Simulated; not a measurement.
**Relativistic treatment of TiPd**

```yaml
crystal:
  lattice:
    - [3.18000, 0.00000, 0.00000]
    - [0.00000, 3.18000, 0.00000]
    - [0.00000, 0.00000, 3.18000]
  atoms:
    - { symbol: Ti, position: [0.50000, 0.50000, 0.50000] }
    - { symbol: Pd, position: [0.00000, 0.00000, 0.00000] }
```

Atoms are numbered in the order listed.

The cell is COD entry 1523469, as deposited and not checked against the literature; nothing was relaxed.

Spin polarisation is left out, and whether a magnetic state lies lower isn't shown here.

One fixed cell is solved with PBE by LAPW (all electrons) under different relativistic treatments. Pressure is positive in compression.

Settings: a Γ-centred 13×13×13 k mesh, Fermi–Dirac smearing of 0.08 eV, basis error target 0.5 meV/atom, no spin polarisation.

| setting | P (GPa) |
| --- | --- |
| scalar-relativistic | -0.47 |
| non-relativistic | ? |
| with spin–orbit coupling | -0.48 |
| scalar-relativistic, inner shells corrected to Dirac | -0.46 |

Problem. What belongs in the row "non-relativistic", column "P (GPa)"?

Solution. 4.39.

Run times: 4 timed runs behind this (inputs of 2 atoms) needed 22 s to 4.8 min of wall time each, on one thread of Arm Neoverse V2. Launch command: `dft run input.yaml --threads 1 --pin off --max-ram 2048MiB --backend cpu --events-out ev --progress --plain --runs-dir out`. The hosts were shared, so the times are rough. The program was a development build.
